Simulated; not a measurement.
**K3NaSe2O8: do the settings matter for the field gradients?**

Cell: an entry of the Crystallography Open Database (COD).

Space group P-3m1 (No. 164); a = 5.9060, c = 7.5520 Å, γ = 120.00°.

| site | Wyckoff | site symmetry | x | y | z |
| --- | --- | --- | --- | --- | --- |
| K1 | 2d | 3m. | 0.3333 | 0.6667 | 0.8240 |
| K3 | 1b | -3m. | 0.0000 | 0.0000 | 0.5000 |
| Na | 1a | -3m. | 0.0000 | 0.0000 | 0.0000 |
| Se | 2d | 3m. | 0.3333 | 0.6667 | 0.2724 |
| O7 | 2d | 3m. | 0.3333 | 0.6667 | 0.4852 |
| O9 | 6i | .m. | 0.1842 | 0.3685 | 0.1965 |

One atom of each set is listed.

Reference run. Method: Kohn–Sham DFT, PBE, plane waves and PAW, scalar-relativistic, 420 eV cutoff, Γ-centred 5×5×3 k-points, Fermi–Dirac smearing 0.02 eV.

Q: The input is changed as follows: `scf.mixing`: not typed → {algorithm: anderson, beta: 0.005, ndim: 1}; `scf.max_iter`: not typed → 80. What happens to V_zz (10²¹ V/m²) and η?

A: 

```tsv
site	V_zz reference	η reference	V_zz changed	η changed
K1	-0.029	0.00	-0.029	0.00
K3	-1.27	0.00	-1.27	0.00
Na	-0.091	0.00	-0.091	0.00
Se	-2.46	0.00	-2.46	0.00
O7	16.02	0.00	16.02	0.00
O9	15.30	0.01	15.31	0.01
```

No V_zz moves by more than 0.01. Density mixing stalled, and the program went over to minimising the free energy directly, which can end on another state. SCF iterations: 7 and 36. The changed input holds mixing far too weak, which doesn't reach the result here.

On the reference run: The calculated pressure of 6 GPa (PBE) comes largely from the unrelaxed atoms: it is 1.2 GPa once they are relaxed in the same cell. The largest force is 1.8 eV/Å, so the atoms aren't at the calculated equilibrium and relaxing them would move these values.

Time and hardware: 3 timed runs behind this (inputs of 14 atoms) needed 17 to 82 s of wall time each, on one thread of Arm Neoverse V2. Launch command: `dft run input.yaml --threads 1 --pin off --max-ram 2560MiB --backend cpu --events-out ev --progress --plain --runs-dir out`. The hosts were shared with other jobs. The program was a development build.
